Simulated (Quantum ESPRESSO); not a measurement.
AlCu under changes of volume

One of the cells (13.638 Å³/atom); the others are scaled copies at fixed shape and fractional positions:

```
CELL_PARAMETERS angstrom
4.05572 0.00000 0.00000
2.01030 5.98666 0.00000
2.02130 2.08932 5.61687
ATOMIC_POSITIONS crystal
Cu 0.10905 0.22745 0.55437
Cu 0.89095 0.77255 0.44563
Cu 0.26030 0.75849 0.72417
Cu 0.73970 0.24151 0.27583
Cu 0.00000 0.00000 0.00000
Al 0.37683 0.00623 0.23941
Al 0.62317 0.99377 0.76059
Al 0.15485 0.53952 0.15042
Al 0.84515 0.46048 0.84958
Al 0.50000 0.50000 0.50000
```

The cell comes from a database or a generator and needn't be the stable form of this composition.

```yaml
Program: Quantum ESPRESSO 7.5
Functional: PBE
Potentials_or_basis: SSSP 1.3 efficiency PBE
Cutoff: 748 eV
Density_cutoff: 5987 eV
k_mesh: 7 × 5 × 5
Occupations: fermi-dirac, width 0.05 eV
Spin: no spin polarisation
```

| volume (Å³/atom) | energy over the lowest point (meV/atom) | pressure (GPa) |
| --- | --- | --- |
| 12.820 | ? | ? |
| 13.092 | 29.77 | 9.9 |
| 13.365 | 15.21 | 6.8 |
| 13.638 | 5.73 | 4.0 |
| 13.911 | 0.82 | 1.4 |
| 14.183 | 0.00 | -0.8 |
| 14.456 | 2.86 | -2.9 |

Q: What does the run at 12.820 Å³/atom give?

A: Energy over the lowest point 50.00 meV/atom; pressure 13.4 GPa.

Worked out: A Birch-Murnaghan fit of order 3 (a polynomial in V^(-2/3)) to the other rows has its minimum at 14.10 Å³/atom with B0 = V·E''(V) = 115 GPa and B' = 4.5 at fixed shape and positions, which overstates the stiffness. It gives 49.91 meV/atom at 12.820 Å³/atom, against the run's 50.00, and -dE/dV = 13.6 GPa, against 13.4.

Energies are extrapolated to zero smearing.

Time and hardware: 7 timed runs behind this (PBE single point; inputs of 10 atoms) took 3.8 to 4.7 min of wall time each (median 4.4 min), on 2 MPI ranks of Intel Xeon 6975P-C (Granite Rapids). Launch command: `OMP_NUM_THREADS=1 mpirun -n 2 pw.x -nk 2 -in pw.in > pw.out`. The hosts were shared with other jobs, which can slow a run.
